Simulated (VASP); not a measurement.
# AlP (F-43m) in VASP: a series of runs

One crystal, AlP, is run at these levels: PBE, HSE06, LDA; tasks: electron localisation function, relaxation of cell and atoms, single point.

All numbers are computed with VASP 6.6.1; they aren't measurements. Logs are shortened: lines on timing, memory, paths and dates and some standing lists are left out, and cuts for length are marked.

**The experiment to reproduce.**

From a printed reference work, data compilation, for a bulk crystal of AlP at 4.2 K: band gap 2.505 eV (indirect).

The results are compared with them further down.

## (1) The structure

The structure is cubic, space group F-43m (No. 216). Conventional cell: a = 5.451 Å, b = 5.451 Å, c = 5.451 Å, α = 90.00°, β = 90.00°, γ = 90.00°. P (site symmetry -43m) has 4 Al at 2.36 Å as nearest neighbours. Around Al (site symmetry -43m) lie 4 P at 2.36 Å.

## (2) Electron localisation function, PBE

INCAR

```
PREC = Accurate
ENCUT = 520
EDIFF = 1E-6
ISMEAR = 0
SIGMA = 0.02
LREAL = F
LASPH = T
NELM = 60
ALGO = Normal
ISIF = 2
LWAVE = F
LCHARG = T
GGA = PE
LELF = T
```

KPOINTS

```
Automatic mesh
0
Gamma
  8 8 8
```

POSCAR

```
AlP
1.0
    0.0000000000      2.7255000000      2.7255000000
    2.7255000000      0.0000000000      2.7255000000
    2.7255000000      2.7255000000      0.0000000000
P Al
1 1
Direct
    0.7500000000      0.7500000000      0.7500000000
    0.0000000000      0.0000000000      0.0000000000
```

Potentials or basis: VASP PAW PBE potentials, release 64 (P, Al).

Command:

```bash
cat potpaw_PBE.64/P/POTCAR potpaw_PBE.64/Al/POTCAR > POTCAR
mpirun -np 1 vasp_std > vasp.out
```

OUTCAR:

```text
PREC = Accurate
   ENCUT = 520
   EDIFF = 1E-6
   ISMEAR = 0
   LREAL = F
   LASPH = T
   NELM = 60
   ISIF = 2
   GGA = PE

 ion  position               nearest neighbor table
   1  0.750  0.750  0.750-   2 2.36   2 2.36   2 2.36   2 2.36
   2  0.000  0.000  0.000-   1 2.36   1 2.36   1 2.36   1 2.36

  LATTYP: Found a face centered cubic cell.
 ALAT       =     5.4510000000

  Lattice vectors:

 A1 = (   0.0000000000,   2.7255000000,   2.7255000000)
 A2 = (   2.7255000000,   0.0000000000,   2.7255000000)
 A3 = (   2.7255000000,   2.7255000000,   0.0000000000)

Analysis of symmetry for initial positions (statically):
=====================================================================
 Subroutine PRICEL returns:
 Original cell was already a primitive cell.

 Routine SETGRP: Setting up the symmetry group for a
 face centered cubic supercell.

 Subroutine GETGRP returns: Found 24 space group operations
 (whereof 24 operations were pure point group operations)
 out of a pool of 48 trial point group operations.

The static configuration has the point symmetry T_d .

Analysis of symmetry for dynamics (positions and initial velocities):
=====================================================================
 Subroutine PRICEL returns:
 Original cell was already a primitive cell.

 Routine SETGRP: Setting up the symmetry group for a
 face centered cubic supercell.

 Subroutine GETGRP returns: Found 24 space group operations
 (whereof 24 operations were pure point group operations)
 out of a pool of 48 trial point group operations.

The dynamic configuration has the point symmetry T_d .

 Subroutine INISYM returns: Found 24 space group operations
 (whereof 24 operations are pure point group operations),
 and found     1 'primitive' translations

----------------------------------------------------------------------------------------

                                     Primitive cell

  volume of cell :      40.4919

  direct lattice vectors                    reciprocal lattice vectors
     0.000000000  2.725500000  2.725500000    -0.183452578  0.183452578  0.183452578
     2.725500000  0.000000000  2.725500000     0.183452578 -0.183452578  0.183452578
     2.725500000  2.725500000  0.000000000     0.183452578  0.183452578 -0.183452578

  length of vectors
     3.854439064  3.854439064  3.854439064     0.317749185  0.317749185  0.317749185

  position of ions in fractional coordinates (direct lattice)
     0.750000000  0.750000000  0.750000000
     0.000000000  0.000000000  0.000000000

  ion indices of the primitive-cell ions
   primitive index   ion index
                 1           1
                 2           2

----------------------------------------------------------------------------------------

 KPOINTS: Automatic mesh

Automatic generation of k-mesh.
 Grid dimensions read from file:
 generate k-points for:    8    8    8

 Generating k-lattice:

  Cartesian coordinates                     Fractional coordinates (reciprocal lattice)
    -0.022931572  0.022931572  0.022931572     0.125000000  0.000000000  0.000000000
     0.022931572 -0.022931572  0.022931572     0.000000000  0.125000000  0.000000000
     0.022931572  0.022931572 -0.022931572     0.000000000  0.000000000  0.125000000

  Length of vectors
     0.039718648  0.039718648  0.039718648

  Shift w.r.t. Gamma in fractional coordinates (k-lattice)
     0.000000000  0.000000000  0.000000000

 Subroutine IBZKPT returns following result:
 ===========================================

 Found     29 irreducible k-points:

 Following reciprocal coordinates:
            Coordinates               Weight
  0.000000  0.000000  0.000000      1.000000
  0.125000  0.000000  0.000000      8.000000
  0.250000  0.000000  0.000000      8.000000
  0.375000  0.000000  0.000000      8.000000
  0.500000  0.000000  0.000000      4.000000
  0.125000  0.125000  0.000000      6.000000
[... 16 lines left out ...]
  0.500000  0.250000  0.125000     48.000000
 -0.375000  0.250000  0.125000     24.000000
 [... further k-points ...]
   k-points           NKPTS =     29   k-points in BZ     NKDIM =     29   number of bands    NBANDS=      8
   number of dos      NEDOS =    301   number of ions     NIONS =      2
   total plane-waves  NPLWV =  27000
   dimension x,y,z NGX =    30 NGY =   30 NGZ =   30
   dimension x,y,z NGXF=    60 NGYF=   60 NGZF=   60
   ions per type =               1   1
   NGX,Y,Z   is equivalent  to a cutoff of  12.94, 12.94, 12.94 a.u.
   NGXF,Y,Z  is equivalent  to a cutoff of  25.88, 25.88, 25.88 a.u.
 SYSTEM =  unknown system
   PREC   = accura    normal or accurate (medium, high low for compatibility)
   ISTART =      0    job   : 0-new  1-cont  2-samecut
   ICHARG =      2    charge: 1-file 2-atom 10-const
   ISPIN  =      1    spin polarized calculation?
   LNONCOLLINEAR =      F non collinear calculations
   LSORBIT =      F    spin-orbit coupling
[... 27 lines left out ...]
   LORBIT       =      0    0 simple, 1 ext, 2 COOP (PROOUT), +10 PAW based schemes
   GGA     = PE    functional components
   LHFCALC =     F    Hartree Fock is set to
   AEXX    =    0.0000 exact exchange contribution
   IVDW    =     0    specifies the selected vdW correction
   LEPSILON=     F    determine dielectric tensor
   LRPA    =     F    only Hartree local field effects (RPA)
 non-spin polarized calculation
 Gauss-broadening in eV      SIGMA  =   0.02
  energy-cutoff  :      520.00
  volume of cell :       40.49
 maximum number of plane-waves:      1106
 NGX is ok and might be reduce to    30
   NGX = 15   NGY = 15   NGZ = 15

 number of electron       7.9999999 magnetization

 Free energy of the ion-electron system (eV)
  ---------------------------------------------------
  ext. energy  EPLUGINS =         0.00000000
  ---------------------------------------------------
  free energy    TOTEN  =       -10.36684187 eV

  energy without entropy =      -10.36684187  energy(sigma->0) =      -10.36684187

 E-fermi :   4.7594     XC(G=0):  -9.2281

 val. band max:        4.6259302432   @ k =   0.0000   0.0000   0.0000
 cond. band min:       6.1954258413   @ k =   0.5000   0.5000   0.0000
 fundamental gap:      1.5694955981
 Fermi energy:         4.7594015708

 k-point     1 :       0.0000    0.0000    0.0000
  band No.  band energies     occupation
      1      -6.9079      2.00000
      2       4.6259      2.00000
      3       4.6259      2.00000
      4       4.6259      2.00000
      5       7.9744      0.00000
      6       9.1944      0.00000
      7       9.1944      0.00000
      8       9.1944      0.00000

 k-point     2 :       0.1250    0.0000    0.0000
  band No.  band energies     occupation
      1      -6.7345      2.00000
      2       3.4017      2.00000
      3       4.4770      2.00000
      4       4.4770      2.00000
      5       8.3695      0.00000
      6       9.4793      0.00000
      7       9.4793      0.00000
      8       9.7407      0.00000

 k-point     3 :       0.2500    0.0000    0.0000
  band No.  band energies     occupation
      1      -6.2464      2.00000
      2       1.4440      2.00000
      3       4.1816      2.00000
      4       4.1816      2.00000
      5       7.9748      0.00000
      6       9.7840      0.00000
      7       9.7840      0.00000
      8      11.5954      0.00000

 k-point     4 :       0.3750    0.0000    0.0000
  band No.  band energies     occupation
      1      -5.5897      2.00000
      2      -0.2067      2.00000
      3       3.9454      2.00000
      4       3.9454      2.00000
      5       7.5961      0.00000
      6       9.5911      0.00000
      7       9.5911      0.00000
      8      12.8181      0.00000

 k-point     5 :       0.5000    0.0000    0.0000
  band No.  band energies     occupation
      1      -5.2167      2.00000
      2      -0.9233      2.00000
      3       3.8598      2.00000
      4       3.8598      2.00000
      5       7.4600      0.00000
      6       9.4469      0.00000
      7       9.4469      0.00000
      8      12.9146      0.00000
[... 177 lines left out ...]
 k-point    22 :       0.3750    0.2500    0.1250
  band No.  band energies     occupation
      1      -5.8330      2.00000
      2       1.1219      2.00000
      3       2.7212      2.00000
      4       3.7086      2.00000
      5       8.4877      0.00000
      6       9.4796      0.00000
      7      10.0807      0.00000
      8      11.4588      0.00000

 k-point    23 :       0.5000    0.2500    0.1250
  band No.  band energies     occupation
      1      -5.2312      2.00000
      2       0.0032      2.00000
      3       2.1546      2.00000
      4       3.3231      2.00000
      5       8.5873      0.00000
      6       9.4366      0.00000
      7      10.6826      0.00000
      8      11.7549      0.00000

 k-point    24 :      -0.3750    0.2500    0.1250
  band No.  band energies     occupation
      1      -4.9011      2.00000
      2      -0.5613      2.00000
      3       2.0205      2.00000
      4       3.1346      2.00000
      5       8.5833      0.00000
      6       9.1705      0.00000
      7      11.5364      0.00000
      8      12.3526      0.00000

 [... further k-points ...]
[... 5 lines left out ...]
  --------------------------------------------------------------------------------------
  -------------------------------------------------------------------------------------
  Total        0.6665487      0.6665487      0.6665487      0.0000000      0.0000000     -0.0000000
  in kB       26.3738712     26.3738712     26.3738712      0.0000000      0.0000000     -0.0000000
  external PRESSURE =      26.3738712 kB  Pullay stress =       0.0000000 kB

 VOLUME and BASIS-vectors are now :
 -----------------------------------------------------------------------------
  energy-cutoff  :      520.00
  volume of cell :       40.49
      direct lattice vectors                 reciprocal lattice vectors
     0.000000000  2.725500000  2.725500000    -0.183452578  0.183452578  0.183452578
     2.725500000  0.000000000  2.725500000     0.183452578 -0.183452578  0.183452578
     2.725500000  2.725500000  0.000000000     0.183452578  0.183452578 -0.183452578

 POSITION                                       TOTAL-FORCE (eV/Angst)
 -----------------------------------------------------------------------------------
      4.08825      4.08825      4.08825        -0.000000     -0.000000     -0.000000
      0.00000      0.00000      0.00000         0.000000      0.000000      0.000000
 -----------------------------------------------------------------------------------
    total drift:                                0.000000      0.000000      0.000000

  FREE ENERGIE OF THE ION-ELECTRON SYSTEM (eV)
  ---------------------------------------------------
  free  energy   TOTEN  =       -10.3668418736 eV

  energy  without entropy=      -10.3668418736  energy(sigma->0) =      -10.36684187
```

It took 9.7 s on 1 thread of Intel Xeon Platinum 8559C (Emerald Rapids), shared host; peak memory 0.16 GiB.

Results:

```
Free energy            : -10.3668 eV
Pressure               : 2.6 GPa
Band gap on the k mesh : 1.57 eV, indirect (least direct gap 3.35 eV)
```

## (3) Relaxation of cell and atoms, HSE06

POSCAR is that of step 2.

INCAR.step1

```
SYSTEM = AlP
PREC     = Accurate       ! precision mode
ENCUT    = 600            ! plane-wave cutoff, eV
EDIFF    = 1E-5           ! SCF threshold, eV
ISMEAR   = 0              ! smearing method
SIGMA    = 0.02           ! smearing width, eV
LREAL    = .False.        ! projectors in reciprocal space
LASPH    = .True.         ! aspherical terms in the spheres
NELM     = 60             ! most SCF steps
ALGO     = Normal         ! electronic algorithm
LWAVE    = .True.         ! write WAVECAR
LCHARG   = .False.        ! write CHGCAR
GGA      = PE             ! functional
KPAR     = 4
```

INCAR.step2

```
SYSTEM = AlP
PREC     = Accurate       ! precision mode
ENCUT    = 600            ! plane-wave cutoff, eV
EDIFF    = 1E-7           ! SCF threshold, eV
ISMEAR   = 0              ! smearing method
SIGMA    = 0.02           ! smearing width, eV
LREAL    = .False.        ! projectors in reciprocal space
LASPH    = .True.         ! aspherical terms in the spheres
NELM     = 60             ! most SCF steps
ALGO     = Normal         ! electronic algorithm
ISIF     = 3              ! what is computed and relaxed
LWAVE    = .False.        ! write WAVECAR
LCHARG   = .False.        ! write CHGCAR
GGA      = PE             ! functional
LHFCALC  = .True.         ! exact exchange
HFSCREEN = 0.2            ! screening, 1/A
PRECFOCK = Fast         
IBRION   = 2              ! ionic algorithm
NSW      = 60             ! ionic steps
EDIFFG   = -0.01          ! ionic threshold
ISTART   = 1            
KPAR     = 4
```

KPOINTS

```
regular mesh
0
Gamma
  6 6 6
  0 0 0
```

Potentials or basis: VASP PAW PBE potentials, release 64 (P, Al).

Command:

```bash
cat potpaw_PBE.64/P/POTCAR potpaw_PBE.64/Al/POTCAR > POTCAR
cp INCAR.step1 INCAR
mpirun -np 4 vasp_std > vasp.out
cp INCAR.step2 INCAR
mpirun -np 4 vasp_std > vasp.out
```

Run time: 2.7 min. Hardware: 4 MPI ranks of Intel Xeon Platinum 8488C (Sapphire Rapids), shared host; peak memory 0.27 GiB.

The run converged. Its results:

```yaml
Free_energy: -12.0299 eV
Relaxed_volume: 20.47 Å³/atom
Relaxed_cell: a = 3.869 Å, b = 3.869 Å, c = 3.869 Å, α = 60.00°, β = 60.00°, γ = 60.00°
Space_group_after_relaxing_to_0.05_Å: F-43m (No. 216)
Energy_gained_by_relaxing: 0.7 meV/atom
Ionic_steps: 3
Pressure_after_relaxing: 0.0 GPa
Band_gap_on_the_k_mesh: 2.30 eV, indirect (least direct gap 4.19 eV)
```

Step by step:
```csv
step,energy change (eV),largest force (eV/Å),pressure (GPa),volume (Å³)
1,0.0000,0.0000,1.04,40.49
2,-0.0007,0.0000,-0.70,41.27
3,-0.0015,0.0000,0.00,40.95
```

Final structure:
```xyz
2
Lattice="0.0000 2.7357 2.7357 2.7357 0.0000 2.7357 2.7357 2.7357 0.0000" Properties=species:S:1:pos:R:3 pbc="T T T"
P     4.1035    4.1035    4.1035
Al    0.0000    0.0000    0.0000
```

Levels at points of the mesh, in eV from the valence-band top:
```tsv
k point	band 2	band 3	band 4	band 5	band 6	band 7
(0.00, 0.00, 0.00)	0.00	0.00	0.00	4.19	5.50	5.50
(0.50, 0.00, 0.00)	-6.08	-0.84	-0.84	3.65	5.77	5.77
(0.50, 0.50, 0.00)	-5.85	-2.31	-2.31	2.30	3.25	12.44
```

Caveat: the PAW data sets were made with another functional, which shifts forces and pressure a little. A k mesh can miss the band edges.

## (4) Single point, LDA

INCAR

```
SYSTEM = AlP
PREC = Accurate
ENCUT = 520
EDIFF = 1E-6
ISMEAR = 0
SIGMA = 0.05
LREAL = .FALSE.
LASPH = .TRUE.
NELM = 60
ALGO = Fast
ISIF = 2
LWAVE = .FALSE.
LCHARG = .FALSE.
NBANDS = 11
```

KPOINTS

```
Automatic mesh
0
G
  8 8 8
  0 0 0
```

POSCAR

```
AlP
3.8544
    0.000000000000      0.707113947696      0.707113947696
    0.707113947696      0.000000000000      0.707113947696
    0.707113947696      0.707113947696      0.000000000000
P Al
1 1
Direct
    0.7500000000      0.7500000000      0.7500000000
    0.0000000000      0.0000000000      0.0000000000
```

Potentials or basis: VASP PAW LDA potentials, release 54 (P, Al).

Command:

```bash
cat potpaw_LDA.54/P/POTCAR potpaw_LDA.54/Al/POTCAR > POTCAR
mpirun -np 1 vasp_std > vasp.out
```

Wall time 8.5 s (1 thread of Intel Xeon 6975P-C (Granite Rapids), shared host); peak memory 0.14 GiB.

Results (log left out):

```
Free energy            : -11.4115 eV
Pressure               : -0.8 GPa
Band gap on the k mesh : 1.43 eV, indirect (least direct gap 3.16 eV)
```

Levels at points of the mesh, in eV from the valence-band top:
```csv
k point,band 1,band 2,band 3,band 4,band 5,band 6,band 7,band 8,band 9
"(0.00, 0.00, 0.00)",-11.53,0.00,0.00,0.00,3.16,4.48,4.48,4.48,8.82
"(0.50, 0.00, 0.00)",-9.82,-5.60,-0.77,-0.77,2.69,4.73,4.73,8.08,11.52
"(0.50, 0.50, 0.00)",-9.15,-5.37,-2.13,-2.13,1.43,2.33,10.93,10.93,11.88
```

## (5) Single point, LDA

run.py

```python
from ase.calculators.vasp import Vasp
from ase.dft.bandgap import bandgap
from ase.io import read

atoms = read('POSCAR')
calc = Vasp(
    directory='calc',
    xc='lda',
    pp='LDA',
    setups='recommended',
    pp_version='54',
    prec='Accurate',
    encut=520,
    ediff=1e-06,
    ismear=0,
    sigma=0.05,
    lreal=False,
    lasph=True,
    nelm=100,
    algo='Normal',
    isif=2,
    lwave=False,
    lcharg=False,
    kpts=[8, 8, 8],
    gamma=True,
)
atoms.calc = calc

print('energy (eV):', atoms.get_potential_energy())
print('free energy (eV):', atoms.get_potential_energy(force_consistent=True))
print('forces (eV/A):')
print(atoms.get_forces())
print('stress (eV/A^3, Voigt):', atoms.get_stress())
print('Fermi level (eV):', calc.get_fermi_level())
gap, top, bottom = bandgap(calc)
print('band gap (eV):', gap, 'from (spin, k, band)', top, 'to', bottom)
```

POSCAR

```
AlP
1.0
    0.0000000000      2.7255000000      2.7255000000
    2.7255000000      0.0000000000      2.7255000000
    2.7255000000      2.7255000000      0.0000000000
P Al
1 1
Direct
    0.7500000000      0.7500000000      0.7500000000
    0.0000000000      0.0000000000      0.0000000000
```

Command:

```bash
python run.py
```

Run time: 11 s. Hardware: 1 thread of Intel Xeon 6975P-C (Granite Rapids), shared host; peak memory 0.13 GiB.

Results (log left out):

```yaml
Free_energy: -11.4115 eV
Pressure: -0.8 GPa
Band_gap_on_the_k_mesh: 1.43 eV, indirect (least direct gap 3.16 eV)
```

Levels at points of the mesh, in eV from the valence-band top:
```
           k point  band 1  band 2  band 3  band 4  band 5  band 6  band 7  band 8
(0.00, 0.00, 0.00)  -11.53    0.00    0.00    0.00    3.16    4.48    4.48    4.48
(0.50, 0.00, 0.00)   -9.82   -5.60   -0.77   -0.77    2.69    4.73    4.73    8.08
(0.50, 0.50, 0.00)   -9.15   -5.37   -2.13   -2.13    1.43    2.33   10.93   10.93
```

## (6) For comparison

An earlier run on the cell as given: functional PBE; potentials or basis VASP PAW PBE potentials, release 64 (P, Al); cutoff 520 eV; k mesh 8 × 8 × 8; occupations fermi-dirac, width 0.05 eV; no spin polarisation.

- Pressure: 2.6 GPa
- Band gap on the k mesh: 1.57 eV, indirect (least direct gap 3.35 eV)

## (7) Overview

| task | level | potentials or basis | cell | k mesh | cutoff (eV) | smearing | ladder | grid for exact exchange (PRECFOCK) | screening parameter | gap on the mesh (eV) | pressure (GPa) |
| --- | --- | --- | --- | --- | --- | --- | --- | --- | --- | --- | --- |
| electron localisation function | PBE | VASP PAW PBE potentials, release 64 (P, Al) | as given | 8 × 8 × 8 | 520 | gaussian 0.02 eV | - | - | - | 1.57 | 2.6 |
| relaxation of cell and atoms | HSE06 | VASP PAW PBE potentials, release 64 (P, Al) | relaxed | 6 × 6 × 6 | 600 | gaussian 0.02 eV | gaps | Fast | 0.2 1/A | 2.30 | 0.0 |
| single point | LDA | VASP PAW LDA potentials, release 54 (P, Al) | as given | 8 × 8 × 8 | 520 | gaussian 0.05 eV | - | - | - | 1.43 | -0.8 |
| single point | PBE | VASP PAW PBE potentials, release 64 (P, Al) | as given | 8 × 8 × 8 | 520 | fermi-dirac 0.05 eV | - | - | - | 1.57 | 2.6 |

Alike in all rows: no spin polarisation.

Caveats: the PAW data sets were made with another functional, which shifts forces and pressure a little (some runs).

Total energies depend on the potentials used, so only differences within one code and one set of settings carry meaning.

## (8) How close it comes

Step 2. A measured gap of AlP is 2.505 eV (indirect; 4.2 K; a printed reference work, data compilation); the calculated 1.57 eV misses it by -0.94 eV. The value is that of PBE on a finite k mesh, which can miss the band edges, without temperature or zero-point motion. Semilocal functionals fall short of measured gaps as a rule.

Step 4. A measured gap of AlP is 2.505 eV (indirect; 4.2 K; a printed reference work, data compilation); the calculated 1.43 eV misses it by -1.07 eV. The value is that of LDA on a finite k mesh, which can miss the band edges, without temperature or zero-point motion. Semilocal functionals fall short of measured gaps as a rule.

Step 5. A measured gap of AlP is 2.505 eV (indirect; 4.2 K; a printed reference work, data compilation); the calculated 1.43 eV misses it by -1.07 eV. The value is that of LDA on a finite k mesh, which can miss the band edges, without temperature or zero-point motion. Semilocal functionals fall short of measured gaps as a rule.
